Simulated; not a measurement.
Here is a calculation.

Contents of input.yaml:

```yaml
crystal:
  lattice:
    - [5.4206002078, 0.0, 0.0]
    - [-1.9380668938, 5.0684057274, 0.0]
    - [-1.7099167322, -2.4858155556, 4.8865885436]
  atoms:
    - { symbol: Zr, position: [0.5, 0.0, 0.0] }
    - { symbol: Zr, position: [0.68253909, 0.81711481, 0.49966408] }
    - { symbol: Zr, position: [0.31746091, 0.18288519, 0.50033592] }
    - { symbol: O, position: [0.32644166, 0.82661231, 0.23044715] }
    - { symbol: O, position: [0.87397444, 0.03165411, 0.2855448] }
    - { symbol: O, position: [0.46459987, 0.62532707, 0.71210682] }
    - { symbol: O, position: [0.12602556, 0.96834589, 0.7144552] }
    - { symbol: O, position: [0.53540013, 0.37467293, 0.28789318] }
    - { symbol: O, position: [0.67355834, 0.17338769, 0.76955285] }
hamiltonian:
  xc: pbe
  pseudopotentials: { kind: paw }
  hubbard: { sites: [{ species: Zr, l: d, u_eff: 3.0 }] }
kpoints:
  mp_grid: { grid: [6, 6, 6] }
  band_path:
    path:
      - [[-0.5, 0.0, 0.0], [0.0, 0.0, 0.0], [0.0, 0.0, 0.5]]
      - [[-0.5, 0.0, 0.5], [0.0, 0.0, 0.0], [0.0, 0.5, -0.5]]
      - [[-0.5, 0.5, -0.5], [0.0, 0.0, 0.0], [0.0, 0.5, 0.0]]
      - [[-0.5, 0.5, 0.0], [0.0, 0.0, 0.0]]
    npoints: 10
scf:
  occupations: { method: fermi_dirac, width: 0.05 }
  n_extra_bands: 22
output:
  forces: true
  stress: true
  eigenvalues: true
  fatbands: false
```

Potentials or basis: built-in PAW.

Command:

```console
$ dft run input.yaml --threads 4 --pin off --max-ram 11264MiB --backend cpu --events-out ev --progress --plain --runs-dir out
```

(1) Estimate the pressure.

(2) Estimate the band gap on the k mesh.

Results:

(1) 4.9 GPa.

(2) 4.60 eV, indirect (least direct gap 4.97 eV).

Caveat: the pressure holds a Pulay correction of +0.5 GPa for the finite cutoff.

Time and hardware: the PBE+U band structure behind this (9 atoms in its input) needed 19 s (wall time) on 4 threads of Arm Neoverse V2, with a peak memory of 1.3 GiB. The host was shared, and the program was a development build.
